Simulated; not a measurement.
## Calculated field gradients at the nuclei for Li₅NbO₅

The cell is a Materials Project structure (computed, not necessarily an observed phase), atoms as given.

```
Li Nb O
1.0
     2.87648   -4.69732    0.00000
     2.87648    4.69732    0.00000
    -2.28200    0.00000    8.80098
Li Nb O
10 2 10
Direct
  0.04144 0.69578 0.43875
  0.77667 0.54488 0.04227
  0.32798 0.67202 0.25000
  0.69578 0.04144 0.93875
  0.54488 0.77667 0.54227
  0.45512 0.22333 0.45773
  0.30422 0.95856 0.06125
  0.67202 0.32798 0.75000
  0.22333 0.45512 0.95773
  0.95856 0.30422 0.56125
  0.91217 0.08783 0.25000
  0.08783 0.91217 0.75000
  0.98376 0.32617 0.10549
  0.20326 0.42918 0.41138
  0.32617 0.98376 0.60549
  0.42918 0.20326 0.91138
  0.11366 0.88634 0.25000
  0.88634 0.11366 0.75000
  0.57082 0.79674 0.08862
  0.67383 0.01624 0.39451
  0.79674 0.57082 0.58862
  0.01624 0.67383 0.89451
```

Sites (sets of like atoms) are named by element and the number of their first atom in this list.

All values are calculated (DFT, r2SCAN, plane waves and PAW (field gradients read without the response of the frozen cores, which leaves them typically 4 to 6 % off), scalar-relativistic, 500 eV cutoff, Γ-centred 4×4×3 k-points, Fermi–Dirac smearing 0.02 eV), not measured.

V_zz is the principal component of the electric field gradient with the largest magnitude, η = (V_xx − V_yy)/V_zz and C_Q = eQV_zz/h.

⁶Li: I = 1, Q = -0.8080 mb; 93Nb: I = 9/2, Q = -320.0 mb; ¹⁷O: I = 5/2, Q = -25.58 mb. Quadrupole moments are those of Pyykkö's year-2017 table.

(1) Which values are expected at the nuclei?

Answers

(1) 

| site | atoms (order as listed) | first shell | V_zz (10²¹ V/m²) | η | C_Q (MHz) |
| --- | --- | --- | --- | --- | --- |
| Li1 | 1, 4, 7, 10 | 4 O at 1.94–2.12 Å; also 4 O at 3.22–3.31 Å | -0.10 | 0.71 | 0.002 |
| Li2 | 2, 5, 6, 9 | 5 O at 1.98–2.35 Å; also 1 Li at 2.62 Å | -0.11 | 0.84 | 0.002 |
| Li3 | 3, 8 | 5 O at 2.01–2.09 Å | 0.13 | 0.58 | -0.003 |
| Nb | 11, 12 | 5 O at 1.89–2.04 Å | 8.60 | 0.12 | -66.6 |
| O13 | 13, 15, 20, 22 | 1 Nb at 1.93 Å, 4 Li at 1.94–2.09 Å | 2.06 | 0.94 | -1.27 |
| O14 | 14, 16, 19, 21 | 5 Li at 2.01–2.19 Å, 1 Nb at 2.04 Å | 1.23 | 0.59 | -0.758 |
| O17 | 17, 18 | 1 Nb at 1.89 Å, 5 Li at 2.01–2.35 Å | -0.70 | 0.10 | 0.434 |

At this cell the r2SCAN pressure is -6 GPa, so with r2SCAN the cell would shrink if it were relaxed. The entry's cell may itself be off. The largest force is 0.9 eV/Å, so the atoms aren't at the calculated equilibrium and relaxing them would move these values. Without spin–orbit coupling (the program notes it for Nb) the gradients can shift by some per cent, and by up to a factor of two, as the program warns. Where η is near 1 the sign of V_zz means little.

Cost: the run behind this (22 atoms in its input) took 60 s (wall time) on one thread of Intel Xeon Platinum 8259CL (Skylake/Cascade Lake), with a peak memory of 1.3 GiB. Launch command: `dft run input.yaml --threads 1 --pin off --max-ram 3072MiB --backend cpu --events-out ev --progress --plain --runs-dir out`. The host was shared, and the program was a development build.
